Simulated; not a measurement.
# TiAl (Pm-3m): settings compared, part 2 of 2

The steps go on from the part before.

### Step 5. Optical spectrum, exchange-only PBE+D4

The input, input.yaml:

```yaml
crystal:
  lattice: { a: 3.179064, b: 3.179064, c: 3.179064, alpha: 90.0, beta: 90.0, gamma: 90.0 }
  space_group: 221
  reduce_to_primitive: true
  atoms:
    - { symbol: Ti, wyckoff: "1a", position: [0.0, 0.0, 0.0] }
    - { symbol: Al, wyckoff: "1b", position: [0.5, 0.5, 0.5] }
hamiltonian:
  xc: { exchange: pbe, correlation: none }
  pseudopotentials: { kind: paw }
  dispersion: d4
kpoints:
  mp_grid: { grid: [8, 8, 8] }
scf:
  occupations: { method: cold, width: 0.025 }
  n_extra_bands: 12
output:
  eigenvalues: true
  optics: { e_range: [0, 14], sigma: 0.05, nscf_kmesh: { grid: [11, 11, 11] } }
  write_density: true
  write_potential: true
  elf: true
  volumetric_format: npy
```

Potentials or basis: built-in PAW.

Command:

```
> dft run input.yaml --threads 1 --pin off --max-ram 2560MiB --backend cpu --events-out ev --progress --plain --runs-dir out
```

The program printed:

```text
Warning: the engine holds no damping parameters fitted to this dispersion correction and functional, so the run takes those fitted to pbe (hamiltonian.dispersion, under Limitations)
Warning: RAYON_NUM_THREADS=1 ignored (pool sized by the plan → 1); use --threads N
crystal.space_group: 221 is read as Pm-3m: the typed cell holds Ti1Al1 (Ti 1a, Al 1b). Least distances (Å): Ti–Ti 3.179, Ti–Al 2.753, Al–Al 3.179
crystal.space_group generates its sites in this order, which a site index counts, at these fractional coordinates of the primitive cell where crystal.reduce_to_primitive is true, and else of the cell that is read (crystal.supercell repeats the list replica by replica, and crystal.defects acts on that): 0: Ti [0.000000, 0.000000, 0.000000]; 1: Al [0.500000, 0.500000, 0.500000];
scf.n_extra_bands = 12 over 8 filled bands (N_el = 15.0): the run solves 20 bands
Engine: dft, x86_64-unknown-linux-gnu
Pseudopotentials: kind: paw
Pseudopotential: Ti, paw, valence charge 12, recommended cutoff 420 eV (normal), Ti.paw
Pseudopotential: Al, paw, valence charge 3, recommended cutoff 420 eV (normal), Al.paw
Functional definition: unnamed
  exchange = pbe_x
  correlation = 0
Crystal: 2 atoms, lattice volume = 32.129 Å³
Basis set: ecut = 420 eV, 619 PW (Γ)
Bands: 20, of which v1, the nominal top of the filled ones, is band 8 counted from 1 (7 counted from 0)
Symmetry: 48 space group operations
Space group: Pm-3m (ITA 221), of the structure as read, at distance tolerance 3.2e-5 Å
k-points: 35 of 512
Non-local potential: Ti, projectors of the file, l = 0: 3, l = 1: 2, l = 2: 3, l = 3: 1
Non-local potential: Al, projectors of the file, l = 0: 2, l = 1: 2, l = 2: 1
[... 20 lines left out ...]
Optics k sum: 3 of 56 k-points
Optics k sum: 6 of 56 k-points
Optics k sum: 9 of 56 k-points
Optics k sum: 12 of 56 k-points
Optics k sum: 14 of 56 k-points
[... 76 lines left out ...]
Optics k sum: 54 of 56 k-points
Optics k sum: 56 of 56 k-points
SCF converged after 7 iterations
Stability not checked: this state was not tested for a lower state beside it, because cold or Methfessel-Paxton smearing, or corrected tetrahedra, fill the levels in a way that the test cannot read (fill_not_monotonic; see scf.lower_state_search)
Free energy (F): -2998.079551 eV
Harris-Foulkes:  -2998.079551 eV  (|F-HF|=0.00e0)
Internal energy: -2998.079908 eV  (E = F + TS)
E sigma→0 (E₀):  -2998.079670 eV
Entropy (-TS):   0.000357 eV (0.178 meV/atom)
Fermi energy:    13.005619 eV
--- Per-component energies (eV) ---
  E_band       = -138.737827
  E_kinetic    = 296.722752
  E_local      = -1019.945378  (includes V_loc(G=0)·N_el)
  E_nonlocal   = 17.703457
  E_hartree    = 435.325025
  E_xc         = -123.736712
  E_vxc        = -136.163628  (∫ρ·V_xc dr)
  E_paw        = -1489.706930  (= ΣΔE_a)
  E_vpaw       = -167.705187  (= ΣTr[D̂ρ^β])
  E_aug_tail   = 0.000128  (compensation charges beyond the density's cutoff)
  E_ewald      = -1113.913820
  E_disp       = -0.575398  (pairwise vdW)
  E_core_change = 0.046969  (= ΣΔE_core)
  E_smearing   = 0.000357  (= −TS)
  E_closure    = 0.000000  (closes the sum)
  Σ components = -2998.079551   (vs F -2998.079551, Δ=0.00e0)
--- Band table (eV; the first three rows and the last of 35) ---
  k-point 0: bands = ["-43.7723", "-20.0388", "-20.0388", "-20.0388", "3.7343", "11.5393", "11.5393", "14.8145", "14.8145", "14.8145", "17.4187", "17.4187", "17.4187", "21.7110", "21.7110", "24.6981", "30.7777", "30.7777", "30.7777", "31.3301"]
  k-point 1: bands = ["-43.7701", "-20.0643", "-20.0366", "-20.0366", "3.9822", "11.3950", "11.6489", "14.4343", "14.4343", "14.8436", "16.5420", "17.9814", "17.9814", "21.3927", "22.4806", "25.5884", "28.7762", "28.7762", "30.4492", "30.6030"]
  k-point 2: bands = ["-43.7648", "-20.1254", "-20.0313", "-20.0313", "4.7042", "10.6279", "11.9369", "13.7992", "13.7992", "14.9149", "15.7073", "19.1870", "19.1870", "20.6082", "23.2073", "26.4423", "26.4423", "28.1681", "29.4348", "30.0846"]
  k-point 34: bands = ["-43.7286", "-20.1655", "-20.1655", "-20.1655", "9.9167", "9.9167", "9.9167", "13.4829", "15.7316", "15.7316", "16.0071", "16.0071", "16.0071", "19.4881", "19.4881", "19.4881", "23.3385", "34.8502", "34.8502", "37.7855"]
```

rho_z.tsv:

```text
# z_ang	rho[e/angstrom^3]
# format = dft-planar-average/11
# lattice	3.179064000	0.000000000	0.000000000
# lattice	0.000000000	3.179064000	0.000000000
# lattice	0.000000000	0.000000000	3.179064000
# sites	2
# site	22	0.000000000	0.000000000	0.000000000
# site	13	1.589532000	1.589532000	1.589532000
0.000000	1.175220e0
0.132461	1.115916e0
0.264922	9.520008e-1
0.397383	7.278842e-1
0.529844	5.091635e-1
0.662305	3.490325e-1
[... 16 lines left out ...]
2.914142	9.520008e-1
3.046603	1.115916e0
```

Run time: 23 s. Hardware: 1 thread of AMD EPYC 9R45 (Zen 5), shared host; peak memory 0.68 GiB.

Results:

```yaml
Free_energy: -2998.0796 eV
Band_gap_on_the_k_mesh: none (metal or under the smearing width)
```

Dielectric function (mean over the directions given):
```csv
energy (eV),real part,imaginary part
0.30,-141.66,20.16
0.60,-22.43,31.21
1.00,4.87,25.48
1.30,8.49,24.72
1.70,-1.30,29.98
2.00,-5.11,20.46
2.40,-1.12,14.71
2.70,1.15,14.14
3.10,-3.16,15.43
3.40,-3.91,9.30
3.80,-1.50,8.44
4.10,-1.39,6.30
4.50,1.10,5.32
4.80,2.21,4.92
5.20,3.60,9.20
5.50,3.51,7.61
5.90,7.31,13.04
6.20,3.50,17.92
6.60,-10.66,16.90
6.90,-8.69,8.39
7.30,-7.99,5.87
7.60,-7.24,4.35
8.00,-5.80,2.83
8.30,-4.88,2.34
8.70,-4.19,2.07
9.00,-3.95,1.74
9.40,-3.44,1.27
9.70,-3.01,1.01
10.10,-2.60,0.84
10.40,-2.33,0.69
10.80,-1.96,0.56
11.10,-1.72,0.52
11.50,-1.48,0.49
11.80,-1.40,0.40
12.20,-1.16,0.32
12.50,-1.00,0.29
12.90,-0.82,0.27
13.20,-0.70,0.27
13.60,-0.57,0.28
14.00,-0.51,0.26
```

Caveat: spectra need much finer meshes, so this one isn't converged; independent-particle spectra lack excitons; the intraband (Drude) part of a metal's response may be missing; pairwise dispersion overbinds metals, which lowers pressure and volume; the PAW data sets come from PBE, with cores solved anew for the run's functional, which leaves a small shift of forces and pressure; the dispersion damping was fitted for another functional or another form of the correction.

### Step 6. The runs side by side

```tsv
task	level	potentials or basis	cell	cutoff (eV)	smearing	broadening	gap on the mesh (eV)	pressure (GPa)
ladder of functionals	rPW86-PBE	built-in PAW	as given	420	gaussian 0.01 eV	-	none	1.8
density of states	LDA	PseudoDojo standard (LDA files)	volume scaled by 1.25	1143	tetrahedron	-	none	-19.8
optical spectrum	exchange-only PBE+D4	built-in PAW	as given	420	cold 0.025 eV	0.05 eV	none	-
```

Alike in all rows: no spin polarisation; k mesh 8 × 8 × 8.

Caveats: the PAW data sets come from PBE, with cores solved anew for the run's functional, which leaves a small shift of forces and pressure (some runs); with tetrahedron occupations forces and stress needn't match the slope of the energy (some runs); spectra need much finer meshes, so this one isn't converged (some runs); independent-particle spectra lack excitons (some runs); the intraband (Drude) part of a metal's response may be missing (some runs); pairwise dispersion overbinds metals, which lowers pressure and volume (some runs); the dispersion damping was fitted for another functional or another form of the correction (some runs).

Absolute energies hang on the potentials; compare differences alone.
